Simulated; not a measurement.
Relaxed lattice of ZrS against the functional

Method: plane-wave DFT with PAW (420 eV, 500 eV for r²SCAN). Each run relaxes cell and atoms to zero pressure from this start:

```xyz
2
Lattice="0.0000 2.6250 2.6250 2.6250 0.0000 2.6250 2.6250 2.6250 0.0000" Properties=species:S:1:pos:R:3 pbc="T T T"
Zr    0.0000    0.0000    0.0000
S     2.6250    2.6250    2.6250
```

| Quantity | Value |
| --- | --- |
| Γ-centred k-mesh | 14×14×14 |
| occupation rule | Gaussian smearing, 0.1 eV |
| spin treatment | unpolarised |

Lengths are those of the conventional cell, space group Fm-3m.

```json
{"functional": "LDA", "a (Å)": "5.134", "volume (Å³/atom)": "16.91", "gap on mesh (eV)": "metal"}
{"functional": "PBEsol", "a (Å)": "5.166", "volume (Å³/atom)": "17.23", "gap on mesh (eV)": "metal"}
{"functional": "PBE", "a (Å)": "5.229", "volume (Å³/atom)": "17.87", "gap on mesh (eV)": "metal"}
{"functional": "r2SCAN", "a (Å)": "5.225", "volume (Å³/atom)": "17.83", "gap on mesh (eV)": "metal"}
```

Cost: 4 runs of about 0.71 core-minutes in all, on Intel Xeon 6975P-C (Granite Rapids) (shared hosts).